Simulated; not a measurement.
# KCrO2 (R-3m): zero-pressure volume and bulk modulus with revPBE + D3(BJ)

One table from this session's results is given with a row withheld; the runs are named, their logs left out.

Program: an electronic-structure code. Level of theory: DFT revPBE + D3(BJ) with U = 3.7 eV on Cr 3d, scalar-relativistic, plane waves, PAW. These are calculated values, not measurements.

2 further runs of the same task are left out: 2 set aside as unsound or not needed. Runs told in other sessions of the task aren't counted.

## The starting structure

It takes space group R-3m (No. 166, trigonal). The conventional cell has a = 3.067 Å, b = 3.067 Å, c = 17.632 Å, α = 90.00°, β = 90.00°, γ = 120.00°. K (site symmetry -3m) has 6 O at 2.61 Å in its first shell of neighbours. Around Cr (site symmetry -3m) lie 6 O at 2.04 Å. Around O (site symmetry 3m) lie 3 Cr at 2.04 Å and 3 K at 2.61 Å.

Coordinates:

```
K Cr O
1.0
     1.53330    0.88525    5.87742
    -1.53330    0.88525    5.87742
     0.00000   -1.77050    5.87742
K Cr O
1 1 2
Direct
  0.00000 0.00000 0.00000
  0.50000 0.50000 0.50000
  0.22436 0.22436 0.22436
  0.77564 0.77564 0.77564
```

An earlier run on this cell at PBE+U (U_eff = 3.7 eV on Cr 3d) gave 5.73 GPa at 11.967 Å³/atom (10×10×10 mesh), gap on the mesh 3.00 eV, spin moments in the atoms' spheres Cr 2.54 μB. The cell is compressed at this level.

Set-up of the first run:

File input.yaml:

```yaml
crystal:
  lattice:
    - [1.5333019296, 0.8852522818, 5.8774181918]
    - [-1.5333019296, 0.8852522818, 5.8774181918]
    - [0.0, -1.7705045636, 5.8774181918]
  atoms:
    - { symbol: K, position: [0.0, 0.0, 0.0] }
    - { symbol: Cr, position: [0.5, 0.5, 0.5], spin: 2.8 }
    - { symbol: O, position: [0.2243634628, 0.2243634628, 0.2243634628] }
    - { symbol: O, position: [0.7756365372, 0.7756365372, 0.7756365372] }
basis:
  ecutwfc: 420
  ecutrho_ratio: 4
kpoints:
  mp_grid: { grid: [10, 10, 10] }
hamiltonian:
  xc: revpbe
  dispersion: d3bj
  hubbard: { sites: [{ species: Cr, l: d, u_eff: 3.7 }] }
scf:
  occupations: { method: gaussian, width: 0.05 }
  lower_state_search: "off"
output:
  forces: true
  stress: true
  eigenvalues: true
  populations: true
magnetization:
  spin_polarized: true
relax:
  f_tol: 0.02
  max_steps: 40
  cell: { stress_tol: 0.2, fix: [volume] }
checkpoint:
  read: start.run
  write: ck
  compress: false
  write_wavefunctions: false
  write_every: 100000
```

start.run holds the state of a PBE+U run on this cell.

Run with:

```sh
$ dft run input.yaml --threads 4 --pin off --max-ram 8192MiB --backend cpu --events-out ev --progress --plain --runs-dir out
```

Among the steps run: At the given cell; Stepping to 12.197 Å³/atom; Stepping to 12.254 Å³/atom; Volume × 0.98 of the new zero; Volume × 1.02 of the new zero; Volume × 0.96 of the new zero; Volume × 1.04 of the new zero.

One table of the session follows, with a row left open; its other results are not shown here.

It belongs to the step «Energy and pressure against volume». 

| volume (Å³/atom) | energy (meV/atom) | pressure (GPa) |
| --- | --- | --- |
| 11.764 | 7.58 | 5.14 |
| 12.009 | 1.83 | 2.42 |
| 12.254 | 0.00 | -0.01 |
| 12.499 | ? | ? |
| 12.744 | 6.52 | -4.11 |

Q: Estimate the row for volume (Å³/atom) = 12.499 from the others.

Worked estimate for «energy (meV/atom)». A straight line through the neighbours (12.254, 0.00) and (12.744, 6.52) gives 0.00 + (6.52 − 0.00) × (12.499 − 12.254) / (12.744 − 12.254) = 3.26; a parabola fitted to 3 rows on both sides gives 1.56.

As computed: energy (meV/atom): 1.69; pressure (GPa): -2.17. In «energy (meV/atom)» the line misses by +1.57 and the parabola by -0.13.

Cost: 8 of the runs behind this (inputs of 4 atoms) took 15 to 30 s of wall time each (median 28 s), on 4 threads of Arm Neoverse V1. For example: PBE+U fixed-volume relaxation, 23 s. The hosts were shared, and the program was a development build.
